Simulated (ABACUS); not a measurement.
# HfS2 (P-3m1) in ABACUS: single point with r2SCAN

Aim: the single point of HfS2 with r2SCAN.

Program: ABACUS 3.10.1. These are calculated values, not measurements. Logs are shortened: lines on timing, memory, paths and dates and some standing lists are left out, and cuts for length are marked.

**What was measured.**

From “Stress-Tuned Optical Transitions in Layered 1T-MX2 (M= Hf, Zr, Sn; X= S, Se) Crystals”, 2022, arxiv:2210.12074, for a bulk crystal of HfS2: band gap 1.96 eV (indirect).

How close the calculation comes is told below.

### Step 1. The structure

The structure is trigonal, space group P-3m1 (No. 164). Conventional cell: a = 3.640 Å, b = 3.640 Å, c = 6.056 Å, α = 90.00°, β = 90.00°, γ = 120.00°. Around Hf (site symmetry -3m) lie 6 S at 2.54 Å. Around S (site symmetry 3m) lie 3 Hf at 2.54 Å.

The cell is a database's computed one.

### Step 2. Single point, r2SCAN

Input file run_abacus.py:

```python
"""ABACUS run from a structure file: ASE reads it, the script writes STRU, KPT and INPUT."""
import re
import subprocess
import spglib
from ase import Atoms
from ase.io import read
from ase.units import Bohr

atoms = read("HfS2.cif")
cell, frac, numbers = spglib.standardize_cell((atoms.cell[:], atoms.get_scaled_positions(), atoms.numbers), to_primitive=True, symprec=1e-4)
atoms = Atoms(numbers=numbers, cell=cell, scaled_positions=frac, pbc=True)  # the primitive cell
atoms = atoms[(-atoms.numbers).argsort(kind="stable")]  # ABACUS lists atoms element by element
pseudo = {'Hf': 'Hf_ONCV_PBE-1.2.upf', 'S': 'S_ONCV_PBE-1.2.upf'}
orbital = {'Hf': 'Hf_confined-atom_8au_3s2p2d2f.orb', 'S': 'S_confined-atom_7au_2s2p1d.orb'}
magmoms = None
kmesh = [6, 6, 4]
params = {
    'suffix': 'HfS2',
    'calculation': 'scf',
    'basis_type': 'lcao',
    'pseudo_dir': './',
    'orbital_dir': './',
    'symmetry': 1,
    'dft_functional': 'MGGA_X_R2SCAN+MGGA_C_R2SCAN',
    'ecutwfc': 100,
    'pseudo_rcut': 10,
    'nspin': 1,
    'nbands': 29,
    'ks_solver': 'genelpa',
    'smearing_method': 'fd',
    'smearing_sigma': 0.00367493,
    'scf_thr': 1e-07,
    'scf_nmax': 100,
    'mixing_type': 'broyden',
    'mixing_beta': 0.7,
    'cal_force': 1,
    'cal_stress': 1,
    'mixing_tau': 1,
    'out_mul': 1,
    'out_chg': 1,
}

symbols = atoms.get_chemical_symbols()
elements = list(dict.fromkeys(symbols))
lines = ["ATOMIC_SPECIES"] + [f"{e} {atoms.get_masses()[symbols.index(e)]:.4f} {pseudo[e]}" for e in elements]
if orbital:
    lines += ["", "NUMERICAL_ORBITAL"] + [orbital[e] for e in elements]
lines += ["", "LATTICE_CONSTANT", f"{1 / Bohr:.10f}", "", "LATTICE_VECTORS"]
lines += [" ".join(f"{x:.10f}" for x in v) for v in atoms.cell]
lines += ["", "ATOMIC_POSITIONS", "Direct"]
for e in elements:
    lines += ["", e, "0.0", str(symbols.count(e))]
    for i, p in enumerate(atoms.get_scaled_positions(wrap=False)):
        if symbols[i] == e:
            mag = "" if magmoms is None else " mag " + " ".join(str(x) for x in (magmoms[i] if isinstance(magmoms[i], list) else [magmoms[i]]))
            lines.append(" ".join(f"{x:.10f}" for x in p) + " 1 1 1" + mag)
open("STRU", "w").write("\n".join(lines) + "\n")
open("KPT", "w").write("K_POINTS\n0\nGamma\n%d %d %d 0 0 0\n" % tuple(kmesh))
open("INPUT", "w").write("INPUT_PARAMETERS\n" + "".join(f"{k:<20s}{v}\n" for k, v in params.items()))

done = subprocess.run(['mpirun', '-np', '4', 'abacus'])
if done.returncode:
    raise SystemExit(done.returncode)
log = open("OUT.HfS2/running_scf.log").read()
print("final energy (eV):", re.findall(r"FINAL_ETOT_IS (\S+)", log))
```

Input file HfS2.cif:

```cif
data_HfS2
_cell_length_a 3.63966418
_cell_length_b 3.63966418
_cell_length_c 6.05556247
_cell_angle_alpha 90.00000000
_cell_angle_beta 90.00000000
_cell_angle_gamma 120.00000000
_space_group_name_H-M_alt 'P-3m1'
_space_group_name_Hall '-P 3 2"'
_space_group_IT_number 164
loop_
_space_group_symop_operation_xyz
'x,y,z'
'-x,-y,-z'
'-y,x-y,z'
'y,-x+y,-z'
'-x+y,-x,z'
'x-y,x,-z'
'y,x,-z'
'-y,-x,z'
'x-y,-y,-z'
'-x+y,y,z'
'-x,-x+y,-z'
'x,x-y,z'
loop_
_atom_site_label
_atom_site_type_symbol
_atom_site_symmetry_multiplicity
_atom_site_Wyckoff_symbol
_atom_site_fract_x
_atom_site_fract_y
_atom_site_fract_z
_atom_site_occupancy
Hf1 Hf 1 a 0.0000000000 0.0000000000 0.0000000000 1
S1 S 2 d 0.3333333333 0.6666666667 0.2360479500 1
```

Potentials or basis: SG15 ONCV 1.2 PBE, DZP LCAO (the cutoffs set its grid).

The run is started by

```
$ OMP_NUM_THREADS=1 python run_abacus.py > log
```

running log:

```text
ABACUS v3.10.1

               Atomic-orbital Based Ab-initio Computation at UStc

 ------------------------------------------------------------------------------------

 READING GENERAL INFORMATION
                           global_out_dir = OUT.HfS2/
                           global_in_card = INPUT
                               pseudo_dir = ./
                              orbital_dir = ./
                                    DSIZE = 4
                                    GSIZE = 1

 READING UNITCELL INFORMATION
                                    ntype = 2
                  lattice constant (Bohr) = 1.88973
              lattice constant (Angstrom) = 1

 READING ATOM TYPE 1
                               atom label = Hf
                      L=0, number of zeta = 3
                      L=1, number of zeta = 2
                      L=2, number of zeta = 2
                      L=3, number of zeta = 2
             number of atom for this type = 1

 READING ATOM TYPE 2
                               atom label = S
                      L=0, number of zeta = 2
                      L=1, number of zeta = 2
                      L=2, number of zeta = 1
             number of atom for this type = 2

                        TOTAL ATOM NUMBER = 3
DIRECT COORDINATES
    atom                   x                   y                   z     mag                  vx                  vy                  vz
taud_Hf1            0.0000000000        0.0000000000        0.0000000000  0.0000        0.0000000000        0.0000000000        0.0000000000
taud_S1            0.3333333333        0.6666666667        0.2360479500  0.0000        0.0000000000        0.0000000000        0.0000000000
taud_S2            0.6666666667        0.3333333333        0.7639520500  0.0000        0.0000000000        0.0000000000        0.0000000000

                          Volume (Bohr^3) = 468.818
                             Volume (A^3) = 69.4716

 Lattice vectors: (Cartesian coordinate: in unit of a_0)
             +3.63966                  +0                  +0
             -1.81983            +3.15204                  +0
                   +0                  +0            +6.05556
 Reciprocal vectors: (Cartesian coordinate: in unit of 2 pi/a_0)
            +0.274751           +0.158627                  -0
                   -0           +0.317255                  -0
                   +0                  -0           +0.165137
 The esolver type has been set to : ksdft_lcao

                PAO radial cut off (Bohr) = 10

 Read in pseudopotential file is Hf_ONCV_PBE-1.2.upf
                     pseudopotential type = NC
          exchange-correlation functional = PBE
                 nonlocal core correction = 0
                        valence electrons = 26
                                     lmax = 3
                           number of zeta = 0
                     number of projectors = 8
                           L of projector = 0
                           L of projector = 0
                           L of projector = 1
                           L of projector = 1
                           L of projector = 2
                           L of projector = 2
                           L of projector = 3
                           L of projector = 3
 XC functional updated to : MGGA_X_R2SCAN+MGGA_C_R2SCAN
          exchange-correlation functional = MGGA_X_R2SCAN+MGGA_C_R2SCAN
                PAO radial cut off (Bohr) = 10

 Read in pseudopotential file is S_ONCV_PBE-1.2.upf
                     pseudopotential type = NC
          exchange-correlation functional = PBE
                 nonlocal core correction = 0
                        valence electrons = 6
                                     lmax = 1
                           number of zeta = 0
                     number of projectors = 4
                           L of projector = 0
                           L of projector = 0
                           L of projector = 1
                           L of projector = 1
 XC functional updated to : MGGA_X_R2SCAN+MGGA_C_R2SCAN
          exchange-correlation functional = MGGA_X_R2SCAN+MGGA_C_R2SCAN
     initial pseudo atomic orbital number = 0

 SETUP THE ELECTRONS NUMBER
            electron number of element Hf = 26
      total electron number of element Hf = 26
             electron number of element S = 6
[... 90 lines left out ...]

 SETUP K-POINTS
                                    nspin = 1
                   Input type of k points = Monkhorst-Pack(Gamma)
                                   nkstot = 144
                       right hand lattice = 1
(for reciprocal lattice: )
                             BRAVAIS TYPE = 4
                     BRAVAIS LATTICE NAME = 04. Hexagonal cell
                                    ibrav = 4
                       right hand lattice = 1
(for k-lattice: )
                             BRAVAIS TYPE = 4
                     BRAVAIS LATTICE NAME = 04. Hexagonal cell
                                    ibrav = 4
                       right hand lattice = 1
                        ROTATION MATRICES = 24
                               nkstot_ibz = 24
K-POINTS REDUCTION ACCORDING TO SYMMETRY
     IBZ    DIRECT_X    DIRECT_Y    DIRECT_Z  WEIGHT  ibz2bz
       1  0.00000000  0.00000000  0.00000000  0.0069       0
       2 -0.16666667  0.16666667  0.00000000  0.0417       1
       3 -0.33333333  0.33333333  0.00000000  0.0417       2
       4  0.50000000  0.50000000  0.00000000  0.0208       3
       5 -0.16666667  0.33333333  0.00000000  0.0417       7
       6  0.50000000  0.33333333  0.00000000  0.0833       8
[... 16 lines left out ...]
      23  0.50000000  0.33333333  0.50000000  0.0833      80
      24  0.33333333  0.33333333  0.50000000  0.0139      86

                               nkstot now = 24
[... K-POINTS DIRECT COORDINATES: 24 rows ...]

           k-point number in this process = 24
       minimum distributed K point number = 24
[... stars of the k points ...]

[... K-POINTS CARTESIAN COORDINATES: 24 rows ...]

[... K-POINTS DIRECT COORDINATES: 24 rows ...]

 SETUP PLANE WAVES FOR WAVE FUNCTIONS
     energy cutoff for wavefunc (unit:Ry) = 100
              fft grid for wave functions = [ 45, 45, 75 ]
                    number of plane waves = 10341
                         number of sticks = 379

 PARALLEL PW FOR WAVE FUNCTIONS
     PROC   COLUMNS(POT)             PW
        1             94           2580
        2             95           2587
        3             95           2587
        4             95           2587
 --------------- sum -------------------
        4            379          10341

 SET NONLOCAL PSEUDOPOTENTIAL PROJECTORS
 SET NONLOCAL PSEUDOPOTENTIAL PROJECTORS
 max number of nonlocal projetors among all species is 8

 -------------------------------------------
 SELF-CONSISTENT
 -------------------------------------------

 SETUP SEARCHING RADIUS FOR PROGRAM TO SEARCH ADJACENT ATOMS
                  longest orb rcut (Bohr) = 8
   longest nonlocal projector rcut (Bohr) = 3.06
                     search radius (Bohr) = 22.1
              searching radius is (Bohr)) = 22.1
         searching radius unit is (Bohr)) = 1.89
                         PeriodicBoundary = 1
                        Radius(unit:lat0) = 11.7
                                   glayer = [ 5, 5, 3 ]
                             glayer_minus = [ 4, 4, 2 ]

Find the coordinate range of the input atom(unit:lat0).
                                  min_tau = [ -21.8, -12.6, -12.1 ]
                                  max_tau = [ 23.7, 14.7, 16.7 ]
                                BoxNumber = [ 9, 9, 5 ]

 SETUP EXTENDED REAL SPACE GRID FOR GRID INTEGRATION
                          real space grid = [ 45, 45, 75 ]
                 big cell numbers in grid = [ 9, 9, 15 ]
             meshcell numbers in big cell = [ 5, 5, 5 ]
                        extended fft grid = [ 13, 13, 11 ]
                dimension of extened grid = [ 36, 36, 38 ]
                            UnitCellTotal = 75
              Atom number in sub-FFT-grid = 3
    Local orbitals number in sub-FFT-grid = 59
                                ParaV.nnr = 33270
                                 init_chg = atomic

 LCAO ALGORITHM --------------- ION=   1  ELEC=   1--------------------------------

 Density error is 0.0624552284801
----------------------------------------------------------
     Energy           Rydberg                 eV
----------------------------------------------------------
 E_KohnSham     -487.2391354493      -6629.2285307045
 E_Harris       -496.3406768430      -6753.0613542412
 E_Fermi        0.7217926462         9.8204927623
----------------------------------------------------------
[... 91 lines left out ...]
 Density error is 5.33492874892e-08
----------------------------------------------------------
     Energy           Rydberg                 eV
----------------------------------------------------------
 E_KohnSham     -487.4692754347      -6632.3597458437
 E_KS(sigma->0) -487.4692754258      -6632.3597457221
 E_Harris       -487.4692857696      -6632.3598864571
 E_band         -14.9352504072       -203.2045065950
 E_one_elec     -373.0999457177      -5076.2851852518
 E_Hartree      210.9765996554       2870.4838999778
 E_xc           -46.3227001252       -630.2526684485
 E_Ewald        -279.0232292293      -3796.3057918781
 E_entropy(-TS) -0.0000000179        -0.0000002432
 E_descf        0.0000000000         0.0000000000
 E_exx          0.0000000000         0.0000000000
 E_Fermi        0.7433183575         10.1133650902
----------------------------------------------------------

 charge density convergence is achieved
 final etot is -6632.3597458 eV
 EFERMI = 10.11336509 eV

 STATE ENERGY(eV) AND OCCUPATIONS    NSPIN == 1
 1/24 kpoint (Cartesian) = 0.0000 0.0000 0.0000 (1964 pws)
       1       -54.8935      0.0138889
       2       -22.9782      0.0138889
       3       -22.8659      0.0138889
       4       -22.8659      0.0138889
       5       -4.15763      0.0138889
       6       -2.74789      0.0138889
[... 176 lines left out ...]
      28        20.6487        0.00000
      29        21.1300        0.00000

[... levels at 18 further k points ...]

 correction force for each atom along direction 1 is -2.47302e-14
 correction force for each atom along direction 2 is 3.29389e-14
 correction force for each atom along direction 3 is 2.71632e-14
------------------------------------------------------------------------------------------
 TOTAL-FORCE (eV/Angstrom)
------------------------------------------------------------------------------------------
                       Hf1         0.0000000000         0.0000000000         0.0000000000
                        S1         0.0000000000         0.0000000000        -0.0987223601
                        S2         0.0000000000         0.0000000000         0.0987223601
------------------------------------------------------------------------------------------

----------------------------------------------------------------
 TOTAL-STRESS (KBAR)
----------------------------------------------------------------
       -20.9358628463        -0.0000000000         0.0000000000
         0.0000000000       -20.9358628466        -0.0000000000
        -0.0000000000         0.0000000000        -8.1599421483
----------------------------------------------------------------
 TOTAL-PRESSURE: -16.677223 KBAR

 --------------------------------------------
 !FINAL_ETOT_IS -6632.3597458437043315 eV
 --------------------------------------------
```

It took 35 s on 4 MPI ranks of Intel Xeon Platinum 8259CL at 2.50GHz (Skylake/Cascade Lake), shared host; peak memory 0.52 GiB.

Results:

* Free energy: -6632.3597 eV
* Pressure: -1.7 GPa
* Largest force: 0.099 eV/Å
* Band gap on the k mesh: 1.32 eV, indirect (least direct gap 2.05 eV)
* Mulliken charges: Hf +0.86; S -0.43 e

Forces in eV/Å, atoms in the order of the input:
```
Hf   0.000  0.000  0.000
S    0.000  0.000 -0.099
S    0.000  0.000  0.099
```

Stress tensor (GPa, compression positive):
```
-2.09  0.00  0.00
 0.00 -2.09  0.00
 0.00  0.00 -0.82
```

Caveat: the atomic orbitals were generated for these runs and aren't a published set; Mulliken charges move with the basis; the potentials were made for another functional, which shifts forces and pressure; spin-orbit coupling is left out, which moves the levels of the heavy elements; the basis of atomic orbitals isn't converged, which shifts pressures, moduli and gaps.

### Step 3. How close it comes

Step 2. Measured gap of HfS2: 1.96 eV (indirect; quoted in “Stress-Tuned Optical Transitions in Layered 1T-MX2 (M= Hf, Zr, Sn; X= S, Se) Crystals”, 2022, arxiv:2210.12074). This calculation gives 1.32 eV (-0.64 eV). Spin-orbit coupling on Hf is left out. The value is that of r2SCAN in an atomic basis (SG15 ONCV 1.2 PBE, DZP LCAO (the cutoffs set its grid)), whose error adds to the functional's, on a finite k mesh, which can miss the band edges, without temperature or zero-point motion. The cell is a database's relaxed one, not the measured one, which moves gaps too.
